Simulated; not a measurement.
# A vibration from a frozen displacement in Al3Cu

Computed with DFT PBEsol, scalar-relativistic, plane waves, PAW. Cutoff 420 eV, Γ-centred 12×12×12 k-points, Gaussian smearing of 0.15 eV. No spin polarisation. Energies are free energies at this smearing, counted from the undisturbed cell; pressure is positive in compression.

Reference structure (relaxed at this level; it needn't be the usual structure):

```
Al Cu
1.0
     3.89235    0.00000    0.00000
     0.00000    3.89235    0.00000
     0.00000    0.00000    3.89235
Al Cu
3 1
Direct
  0.00000 0.50000 0.50000
  0.50000 0.00000 0.50000
  0.50000 0.50000 0.00000
  0.00000 0.00000 0.00000
```

Every Al atom is moved by x along the Cartesian unit vector (0.707, 0.707, 0.000); the cell and all other atoms stay fixed. The cell's volume is 58.97 Å³; the moved atoms weigh 80.945 u together and the others 63.546 u. Some rows repeat others by symmetry and weren't run.

```
  x (Å)  ΔE (meV/cell) total force on the moved atoms along the move (eV/Å) pressure (GPa)
-0.3000          96.86                                                0.7369          1.7131
-0.2625          71.72                                                0.6067          1.3008
-0.2250          51.16                                                0.4923          0.9476
-0.1875          34.64                                                0.3910          0.6515
-0.1500          21.71                                                0.3004          0.4112
-0.1125          12.01                                                0.2182          0.2255
-0.0750           5.28                                                0.1421          0.0933
-0.0375           1.31                                                0.0700          0.0143
 0.0000           0.00                                                0.0000         -0.0120
 0.0375           1.31                                               -0.0700          0.0143
 0.0750           5.28                                               -0.1421          0.0933
 0.1125          12.01                                               -0.2182          0.2255
 0.1500          21.71                                               -0.3004          0.4112
 0.1875          34.64                                               -0.3910          0.6515
 0.2250          51.16                                               -0.4923          0.9476
 0.2625          71.72                                               -0.6067          1.3008
 0.3000          96.86                                               -0.7369          1.7131
```

Q: What frequency belongs to this motion?

A: The force constant is k = −dF/dx = 1.867 eV/Å², from the parabola through x = -0.0375, 0 and 0.0375. In every cell the moved atoms swing against the rest, so the mass is μ = m₁m₂/(m₁ + m₂) = 35.599 u, and ν̃ = 521.5 cm⁻¹ × √(|k|/μ) = 119 cm⁻¹. The pattern needn't be a normal mode: ν̃² is then a weighted mean of the squared nonzero frequencies at the zone centre of this cell, so it lies between the lowest and the highest of them.

Q: How far does the harmonic law reach?

A: At x = -0.300 Å, kx²/2 = 84.00 meV against the computed 96.86 meV (+15.3 %): the well stiffens in this direction at large amplitude.

Q: The pressure changes with x². What does that say about the frequency under compression?

A: With E = k(V)x²/2, k ∝ V^(−2γ) and x scaling with the cell as V^(1/3), P − P0 = −∂E/∂V = (2γ − 2/3) ΔE/V. At x = 0.0750 Å, V(P − P0) = 58.97 × 0.10538 / 160.2 eV = 38.79 meV and ΔE = 5.28 meV, so γ = 1/3 + V(P − P0)/(2ΔE) = 4.01. This is the Grüneisen parameter of the motion under uniform scaling of the cell: shrinking the cell evenly by 1 % in volume raises the frequency by about 4.01 %.

In a metal these slopes depend on the k mesh and the smearing.

Cost: 9 runs of about 1.3 core-minutes in all, on AMD EPYC 9R45 (Zen 5) (shared hosts).

The Al sublattice sits in a single, symmetric well against Cu, with no sign of off-centring along this direction. Inversion symmetry about the Cu site removes the odd terms in the energy, so the stiffening at large amplitude comes from even terms. It probably reflects short-range repulsion: the move drives some Al atoms straight at a Cu neighbour, and the contacts that shorten cost more than the opposite ones give back.

The Grüneisen parameter of 4.01 is well above the averages usual for elemental Al and Cu. A likely reason is size mismatch. This structure makes the nearest Al–Al and Al–Cu distances equal, so the larger Al atoms hold open a cage that is roomy for Cu. The stretched Al–Cu contacts then give a weak restoring force that rises steeply on compression. The well doesn't establish that the ordered cubic phase is stable, since distortions with a larger repeat cell and decomposition into Al and Al2Cu remain untested.
